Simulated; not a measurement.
**MnAu under changes of volume**

One of the cells (16.827 Å³/atom); the others are scaled copies at fixed shape and fractional positions:

```
Au Mn
1.0
     3.18872    0.00000    0.00000
     0.00000    3.18872    0.00000
     0.00000    0.00000    3.30986
Au Mn
1 1
Direct
  0.00000 0.00000 0.00000
  0.50000 0.50000 0.50000
```

The cell comes from a database or a generator and needn't be the stable form of this composition.

```yaml
Program: an electronic-structure code
Functional: LDA
Potentials_or_basis: all-electron LAPW, scalar-relativistic
Cutoff: 248 eV (chosen from the basis error)
Basis_error_allowed: 0.001 eV/atom
k_mesh: 8 × 8 × 8
Occupations: fermi-dirac, width 0.05 eV
Spin: collinear spin, ferromagnetic start
Starting_moments: "[0.0, 4.0] μB"
```

```tsv
volume (Å³/atom)	energy over the lowest point (meV/atom)	pressure (GPa)	moment (μB per cell)
15.818	0.00	-7.3	3.89
16.154	18.02	-9.7	3.92
16.491	40.51	-11.6	3.97
16.827	66.60	-13.2	4.02
17.164	95.58	-14.5	4.08
17.500	?	?	?
17.837	161.34	-16.8	4.16
```

**Question.** What does the run at 17.500 Å³/atom give?

**Answer.** Energy over the lowest point 127.22 meV/atom; pressure -15.7 GPa; moment 4.12 μB per cell.

Worked out: A Birch-Murnaghan fit of order 3 (a polynomial in V^(-2/3)) to the other rows has no minimum within the range. It gives 127.35 meV/atom at 17.500 Å³/atom, against the run's 127.22, and -dE/dV = -15.7 GPa, against -15.7. A parabola through the other rows of the moment, of slope 0.142 μB per Å³/atom there, gives 4.12 μB, against the run's 4.12.

Energies are extrapolated to zero smearing.

Cost: 7 timed runs behind this (LDA single point; inputs of 2 atoms) needed 18 to 24 s of wall time each (median 21 s), on 2 threads of Intel Xeon 6975P-C (Granite Rapids). Launch command: `dft run input.yaml --threads 2 --pin off --max-ram 6144MiB --backend cpu --events-out ev --progress --plain --runs-dir out`. The hosts were shared, so the times are rough. The program was a development build.
